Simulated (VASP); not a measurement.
A calculation with VASP 6.6.1 of TaRu (ASE script, structure by space group and Wyckoff sites):

run.py

```python
from ase.calculators.vasp import Vasp
from ase.dft.bandgap import bandgap
from ase.spacegroup import crystal

atoms = crystal(
    ['Ta', 'Ru'],
    basis=[[0.5, 0.5, 0.5], [0.0, 0.0, 0.0]],
    spacegroup=123,
    setting=1,
    cellpar=[3.053, 3.053, 3.389, 90.0, 90.0, 90.0],
    primitive_cell=True,
)
calc = Vasp(
    directory='calc',
    xc='rpbe',
    pp='PBE',
    setups='gw',
    prec='Accurate',
    encut=550,
    ediff=1e-06,
    ismear=0,
    sigma=0.02,
    lreal=False,
    lasph=True,
    nelm=60,
    algo='Normal',
    isif=2,
    lwave=False,
    lcharg=False,
    kpts=[9, 9, 8],
    gamma=True,
    nbands=22,
)
atoms.calc = calc

print('energy (eV):', atoms.get_potential_energy())
print('free energy (eV):', atoms.get_potential_energy(force_consistent=True))
print('forces (eV/A):')
print(atoms.get_forces())
print('stress (eV/A^3, Voigt):', atoms.get_stress())
print('Fermi level (eV):', calc.get_fermi_level())
gap, top, bottom = bandgap(calc)
print('band gap (eV):', gap, 'from (spin, k, band)', top, 'to', bottom)
```

Potentials or basis: VASP PAW PBE potentials, release 64 (Ta_sv_GW, Ru_sv_GW).

Launch:

```bash
$ python run.py
```

Task: Write the same calculation in another form: native input, structure from a POSCAR.

Result: As run:

INCAR

```
SYSTEM = TaRu
ALGO = Normal
EDIFF = 1E-7
ENCUT = 550
GGA = RP
ISIF = 2
ISMEAR = 0
LASPH = .True.
LCHARG = .False.
LREAL = .False.
LWAVE = .False.
NBANDS = 22
NELM = 60
PREC = Accurate
SIGMA = 0.02
```

The input KPOINTS:

```
k-points
0
Gamma
  9 9 8
  0 0 0
```

The input POSCAR:

```
TaRu
3.053
    1.000000000000      0.000000000000      0.000000000000
    0.000000000000      1.000000000000      0.000000000000
    0.000000000000      0.000000000000      1.110055682935
Ta Ru
1 1
Direct
    0.5000000000      0.5000000000      0.5000000000
    0.0000000000      0.0000000000      0.0000000000
```

Potentials or basis: VASP PAW PBE potentials, release 64 (Ta_sv_GW, Ru_sv_GW).

Run with:

```bash
$ cat potpaw_PBE.64/Ta_sv_GW/POTCAR potpaw_PBE.64/Ru_sv_GW/POTCAR > POTCAR
$ mpirun -np 1 vasp_std > vasp.out
```

Both were run:

|  | ASE script, structure by space group and Wyckoff sites | native input, structure from a POSCAR |
| --- | --- | --- |
| Pressure | 5.8 GPa | 5.8 GPa |
| Band gap on the k mesh | none (metal or under the smearing width) | none (metal or under the smearing width) |

Keys that steer only the numerical path or the files written may differ.

Caveat: the PAW data sets were made with another functional, which shifts forces and pressure a little.

Run times: of two timed runs behind this (RPBE single point; inputs of 2 atoms), the shorter needed 31 s of wall time and the longer 37 s, on one MPI rank of AMD EPYC 9R45 (Zen 5). The hosts were shared, so the times are rough.
